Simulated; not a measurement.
From the elastic tensor of ScAl3 at 22 GPa (stress–strain coefficients) to moduli and sound speeds

Theory: DFT PBEsol, scalar-relativistic, plane waves, PAW. Cutoff 420 eV, 12×12×12 k-points (Γ-centred), Fermi-Dirac smearing of 0.15 eV. No spin polarisation.

The structure is cubic, space group Pm-3m (No. 221). The conventional cell has a = 3.847 Å, b = 3.847 Å, c = 3.847 Å, α = 90.00°, β = 90.00°, γ = 90.00°. Around Sc (site symmetry m-3m) lie 12 Al at 2.72 Å. Al (site symmetry 4/mmm) has 4 Sc at 2.72 Å and 8 Al at 2.72 Å as nearest neighbours.

In a metal, frequencies and elastic constants depend on the k mesh and the smearing, soft modes and shear constants most. Other phases may be more stable at this pressure.

Relaxed-ion constants (GPa, on the Cartesian axes of the calculation):
C11 = 309.7, C12 = 102.6, C13 = 102.6, C22 = 309.7, C23 = 102.6, C33 = 309.7, C44 = 133.4, C55 = 133.4, C66 = 133.4 GPa; the others vanish.

Density 3.671 g/cm³; 4 atoms in 56.95 Å³.

The values that follow are for a polycrystal of randomly turned grains, by Hill's mean where one number stands.

With S = C⁻¹: B_V = (C11+C22+C33+2(C12+C13+C23))/9, G_V = (C11+C22+C33−C12−C13−C23+3(C44+C55+C66))/15, 1/B_R = S11+S22+S33+2(S12+S13+S23), 15/G_R = 4(S11+S22+S33−S12−S13−S23)+3(S44+S55+S66); Hill is their mean. Then v_l = √((B+4G/3)/ρ), v_t = √(G/ρ), v_m = [(2/v_t³+1/v_l³)/3]^(−1/3) and Θ = (ħ/k_B)·v_m·(6π²n/V)^(1/3) for n atoms in the volume V; E = 9BG/(3B+G), ν = (3B−2G)/(2(3B+G)) and A^U = 5G_V/G_R + B_V/B_R − 6.

* Bulk modulus, Voigt / Reuss / Hill: 171.6 / 171.6 / 171.6 GPa
* Shear modulus, Voigt / Reuss / Hill: 121.4 / 119.6 / 120.5 GPa
* Young's modulus: 293 GPa
* Poisson ratio: 0.216
* Pugh ratio B/G: 1.42
* Universal anisotropy index: 0.08
* Longitudinal and transverse sound speeds: 9514 and 5729 m/s
* Debye temperature from the mean sound speed: 778 K

Whether ScAl3 exists in this form wasn't checked.

Cost: 1 run of about 1.1 core-minutes, on Intel Xeon Platinum 8259CL (Skylake/Cascade Lake) (shared hosts).

The tensor meets the cubic stability conditions at this pressure, so the lattice resists any small homogeneous strain. That leaves open instabilities at finite wavevector. Shear resistance is large relative to the bulk modulus, as the low Poisson ratio shows. C44 exceeds C12, although for stress–strain coefficients under compression purely central forces would put C12 above C44 by twice the pressure. The reversed order therefore points to strong non-central forces, probably from directional Sc d–Al p hybridisation, whereas in elemental aluminium C12 is the larger of the two.

Elastic anisotropy is weak: C44 lies only moderately above (C11 − C12)/2, making ⟨111⟩ the stiffest direction in tension and ⟨100⟩ the softest. The fast sound and high Debye temperature follow from this stiffness combined with light atoms. The Pugh ratio of 1.42 lies on the side usually associated with brittleness, but this empirical indicator doesn't establish how the compound fractures or deforms plastically, which depends on dislocations and planar faults.
